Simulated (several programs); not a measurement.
MgCdTe2 (P-4m2) from semi-empirical methods to plane-wave DFT

MgCdTe2 (P-4m2) from a database structure, relaxed with r2SCAN in the unnamed code, was computed with several methods. Space group P-4m2 (No. 115), tetragonal; a = 4.613 Å, c = 6.486 Å in the conventional setting, 34.50 Å³ an atom. Mg is surrounded by 4 Te at 2.80 Å; Cd is surrounded by 4 Te at 2.84 Å; Te is surrounded by 2 Mg at 2.80 Å and 2 Cd at 2.84 Å. Spin-unpolarised throughout; all numbers are computed.

```cif
data_structure
_symmetry_space_group_name_H-M 'P-4m2'
_symmetry_Int_Tables_number 115
_cell_length_a 4.6130
_cell_length_b 4.6130
_cell_length_c 6.4856
_cell_angle_alpha 90.000
_cell_angle_beta 90.000
_cell_angle_gamma 90.000
_cell_volume 138.01
loop_
_atom_site_label
_atom_site_type_symbol
_atom_site_symmetry_multiplicity
_atom_site_Wyckoff_symbol
_atom_site_fract_x
_atom_site_fract_y
_atom_site_fract_z
_atom_site_occupancy
Mg1 Mg 1 c 0.50000 0.50000 0.50000 1
Cd1 Cd 1 a 0.00000 0.00000 0.00000 1
Te1 Te 2 g 0.00000 0.50000 0.25570 1
```

Gaps and times are for a single point on this cell; volume and bulk modulus come from each method's own relaxation or energy curve at fixed shape, which is too stiff where a cell has free coordinates or axes. Times are rough, from shared hosts (Arm Neoverse V2; Intel Xeon 6975P-C). A dagger marks a closed or tiny gap in a crystal that DFT finds insulating: a failure of the method or a wrong SCF state. A double dagger marks a value from a curve with shape and coordinates held. PM6 (MOPAC), PM7 (MOPAC), GFN1-xTB (tblite), GFN2-xTB (tblite) treat a cluster of cells at its zone centre, which samples few k points: where these miss a band edge, the gap comes out too large for that reason alone. Gaps from k meshes are read at a limited set of points (mesh, symmetry points, PBE's band edges), so each method's own least gap may be somewhat smaller. xTB and the PM methods were fitted mostly to molecules, and can miss a solid's gap by electronvolts. Minimal bases can be far off for gaps. Times of the plane-wave ladder aren't listed, since it ran on unlike processors and cards. GLLB-SC's gap includes the derivative discontinuity. G0W0 is at finite bands, cutoff and mesh. d marks a direct gap, i an indirect one (no mark: not told apart), a dash a value that wasn't computed or didn't pass its checks.

```
                              method              kind  gap (eV)  own volume (Å³/atom)  bulk modulus (GPa)  atoms computed  processor time
                              PBEsol         semilocal         –                 33.76                   –               4               –
                         PM7 (MOPAC)    semi-empirical      6.94                     –                   –         cluster               –
                         PM6 (MOPAC)    semi-empirical      7.37                     –                   –         cluster               –
                   GFN1-xTB (tblite)     tight binding     0.22†                34.65‡                 37‡         cluster               –
light PBE (260 eV and a coarse mesh)  light plane-wave    1.40 d                     –                   –               4           1.9 s
                   GFN2-xTB (tblite)     tight binding      1.39                36.39‡                 29‡         cluster               –
                                 LDA         semilocal    1.22 d                 32.59                   –               4               –
                      PBE/SZV (CP2K)       small basis    1.32 d                     –                   –               4               –
                                 PBE         semilocal    1.46 d                 35.34                 35‡               4               –
              PBE/single zeta (GPAW)       small basis    1.43 d                     –                   –               4               –
                     PBE/DZVP (CP2K)       small basis    1.44 d                     –                   –               4               –
                              r2SCAN         semilocal    2.00 d                 34.50                 39‡               4               –
                      GLLB-SC (GPAW)   model potential      2.62                     –                   –               4               –
                             PBE+SOC         semilocal    1.20 d                     –                   –               4               –
                               HSE06            hybrid    2.31 d                     –                   –               4               –
                            DDH-PBE0            hybrid    2.31 d                     –                   –               4               –
                                PBE0            hybrid    2.94 d                     –                   –               4               –
  G0W0@PBE (220 eV screening cutoff)         many-body      2.34                     –                   –               4               –
```

Against HSE06 (2.31 eV) and with closed or daggered gaps left aside, the nearest gap at the points sampled is that of DDH-PBE0 (0.00 eV) and the farthest that of PM6 (MOPAC) (+5.06 eV). HSE06 is only a yardstick of convenience, and nearness to it can be luck.

Volumes against r2SCAN's: PBEsol -2.2 %, LDA -5.6 %, PBE +2.4 %.

Only the rows marked +SOC include spin-orbit coupling.
